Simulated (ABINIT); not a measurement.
**InRh in ABINIT: the effect of functional**

Crystal: InRh.

```
In Rh
1.0
     3.19600    0.00000    0.00000
     0.00000    3.19600    0.00000
     0.00000    0.00000    3.19600
In Rh
1 1
Direct
  0.50000 0.50000 0.50000
  0.00000 0.00000 0.00000
```

Alike in all runs:

```yaml
Program: ABINIT 10.8.3 (patched build)
Task: equation of state
k_mesh: 8 × 8 × 8
Occupations: fermi-dirac, width 0.05 eV
Spin: no spin polarisation
```

| functional | potentials or basis | cutoff | V0 of scaled cells (Å³/atom) | B0 (GPa) |
| --- | --- | --- | --- | --- |
| LDA | JTH PAW LDA v2.0 | 599 eV | 15.79 | 185 |
| PBEsol | JTH PAW PBE v2.0 | 599 eV | 16.23 | 174 |
| r2SCAN | JTH PAW PBE v2.0 | 707 eV | ? | ? |

Task: What does the run with functional r2SCAN give?

Result: V0 of scaled cells 16.47 Å³/atom; B0 171 GPa.

Caveats: pressures at fixed basis lie under the slope of the energies; the PAW data sets were made with another functional, which shifts forces and pressure a little (some runs).

Wall time of the runs with 2 atoms in the input: LDA equation of state, 2 min; PBEsol equation of state, 2.7 min; r2SCAN equation of state, 8.4 min. They ran on one thread of Arm Neoverse V2. This isn't a like-for-like benchmark. The hosts were shared with other jobs, which can slow a run.
